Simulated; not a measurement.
CaF2 with hydrogen replacing F: gradients before and after relaxing the atoms

Start: a supercell of CaF2 (space group Pnma) built from a Materials Project structure (computed, not necessarily an observed phase), with all atoms left at the host's positions.

Space group Cm (No. 8); a = 18.3346, b = 7.1272, c = 11.8582 Å, β = 130.30°.

| site | Wyckoff | site symmetry | x | y | z |
| --- | --- | --- | --- | --- | --- |
| Ca1 | 2a | m | 0.8191 | 0.5000 | 0.5686 |
| Ca2 | 2a | m | 0.3191 | 0.5000 | 0.0686 |
| Ca3 | 2a | m | 0.3191 | 0.5000 | 0.5686 |
| Ca4 | 2a | m | 0.3191 | 0.0000 | 0.0686 |
| Ca5 | 4b | 1 | 0.4309 | 0.2500 | 0.4314 |
| Ca6 | 4b | 1 | 0.9309 | 0.2500 | 0.9314 |
| Ca9 | 2a | m | 0.6809 | 0.5000 | 0.6805 |
| Ca10 | 2a | m | 0.6809 | 0.0000 | 0.1805 |
| Ca11 | 2a | m | 0.6809 | 0.0000 | 0.6805 |
| Ca12 | 2a | m | 0.1809 | 0.0000 | 0.1805 |
| Ca13 | 4b | 1 | 0.5691 | 0.2500 | 0.3195 |
| Ca14 | 4b | 1 | 0.5691 | 0.7500 | 0.8195 |
| H | 2a | m | 0.4579 | 0.5000 | 0.3222 |
| F18 | 2a | m | 0.9579 | 0.5000 | 0.8222 |
| F19 | 2a | m | 0.4579 | 0.0000 | 0.3222 |
| F20 | 2a | m | 0.4579 | 0.5000 | 0.8222 |
| F21 | 4b | 1 | 0.7921 | 0.2500 | 0.6778 |
| F22 | 4b | 1 | 0.2921 | 0.2500 | 0.1778 |
| F25 | 2a | m | 0.5421 | 0.5000 | 0.6564 |
| F26 | 2a | m | 0.5421 | 0.0000 | 0.1564 |
| F27 | 2a | m | 0.0421 | 0.5000 | 0.6564 |
| F28 | 2a | m | 0.5421 | 0.5000 | 0.1564 |
| F29 | 4b | 1 | 0.7079 | 0.2500 | 0.3436 |
| F30 | 4b | 1 | 0.7079 | 0.7500 | 0.8436 |
| F33 | 4b | 1 | 0.5882 | 0.2500 | 0.5350 |
| F34 | 4b | 1 | 0.0882 | 0.2500 | 0.0350 |
| F37 | 2a | m | 0.6618 | 0.5000 | 0.4650 |
| F38 | 2a | m | 0.1618 | 0.5000 | 0.9650 |
| F39 | 2a | m | 0.6618 | 0.0000 | 0.4650 |
| F40 | 2a | m | 0.6618 | 0.5000 | 0.9650 |
| F41 | 4b | 1 | 0.4118 | 0.2500 | 0.1085 |
| F42 | 4b | 1 | 0.9118 | 0.2500 | 0.6085 |
| F45 | 2a | m | 0.8382 | 0.5000 | 0.8915 |
| F46 | 2a | m | 0.3382 | 0.5000 | 0.3915 |
| F47 | 2a | m | 0.8382 | 0.0000 | 0.8915 |
| F48 | 2a | m | 0.8382 | 0.5000 | 0.3915 |

One atom of each set is listed; the run and its k-mesh use a cell of 48 atoms with edges of 9.84, 9.84, 9.84 Å.

All values are calculated (DFT, PBE, plane waves and PAW, scalar-relativistic, 420 eV cutoff, Γ-centred 3×3×3 k-points, Fermi–Dirac smearing 0.01 eV), not measured.

The largest force at the start is 0.066 eV/Å. Relaxing the ions at fixed cell moves them by 0.018 Å at most (atom 35, F) and 0.010 Å rms.

```
site  moved (Å)                            first shell before                             first shell after  V_zz before (10²¹ V/m²)  η before
 Ca2      0.016             8 F at 2.29–2.72 Å, 1 H at 2.37 Å             8 F at 2.28–2.75 Å, 1 H at 2.35 Å                     1.84      0.99
 Ca4      0.012                            9 F at 2.29–2.72 Å                            9 F at 2.29–2.74 Å                    -1.75      0.73
 Ca5      0.010             8 F at 2.29–2.72 Å, 1 H at 2.43 Å             8 F at 2.29–2.74 Å, 1 H at 2.44 Å                    -1.84      0.64
Ca11      0.012                            9 F at 2.29–2.72 Å                            9 F at 2.29–2.74 Å                    -1.76      0.70
Ca13      0.011             8 F at 2.29–2.72 Å, 1 H at 2.72 Å             8 F at 2.29–2.74 Å, 1 H at 2.73 Å                    -1.76      0.72
   H      0.002  5 Ca at 2.37–2.72 Å; also 8 F at 2.73–2.94 Å  5 Ca at 2.35–2.73 Å; also 8 F at 2.71–2.95 Å                   -0.054      0.35
 F19      0.010                           5 Ca at 2.37–2.72 Å                           5 Ca at 2.35–2.74 Å                    -1.51      0.16
 F33      0.018                           4 Ca at 2.29–2.34 Å                           4 Ca at 2.29–2.34 Å                     1.70      0.04
 F40      0.010                           4 Ca at 2.29–2.34 Å                           4 Ca at 2.29–2.34 Å                     1.56      0.16
 F45      0.009                           4 Ca at 2.29–2.34 Å                           4 Ca at 2.29–2.34 Å                     1.55      0.17
```

Q: How do the gradients change?

A: 

| site | V_zz after | η after | change of V_zz |
| --- | --- | --- | --- |
| Ca2 | 1.80 | 0.98 | -0.04 |
| Ca4 | -1.66 | 0.63 | +0.09 |
| Ca5 | -1.84 | 0.56 | 0.00 |
| Ca11 | -1.68 | 0.55 | +0.08 |
| Ca13 | -1.71 | 0.62 | +0.05 |
| H | -0.053 | 0.56 | 0.00 |
| F19 | -1.46 | 0.01 | +0.05 |
| F33 | 1.64 | 0.09 | -0.06 |
| F40 | 1.55 | 0.16 | -0.01 |
| F45 | 1.49 | 0.20 | -0.06 |

The largest change of V_zz is on Ca4, from -1.75 to -1.66. The whole tensor moves most on Ca11, by 0.21 along its most changed direction. In per cent, |V_zz| changes by -5 to 0 on Ca, -4 to -1 on F (all sites that start above 0.5). Where |V_zz| stays above 0.1, η moves most on Ca11, from 0.70 to 0.55. The table leaves out 26 of the 36 sites, with |V_zz| up to 1.79; their tensors move by 0.14 at most along any direction. The statements above cover all sites.

The defect repeats with the cell of 48 atoms, so it feels its images: sites between two images don't show the values beside a lone defect, and zeros or small values of η there can come from the images' arrangement. Ca and F carry a gradient in the pure host already, so the values there aren't the defect's effect alone.
Before: The neighbours have not yet relaxed around the defect (largest force 0.066 eV/Å), so a real crystal will differ.
After: The relaxation keeps the site symmetry m of the start, so the impurity can move only within its mirror plane; a start off the site could end lower.

Cost: of two timed runs behind this (inputs of 48 atoms), the shorter took 64 s of wall time and the longer 1.8 min, on 4 threads of Intel Xeon Platinum 8488C (Sapphire Rapids). Launch command: `dft run input.yaml --threads 4 --pin off --max-ram 8192MiB --backend cpu --events-out ev --progress --plain --runs-dir out`. The machines were shared with other jobs. The program was a development build.
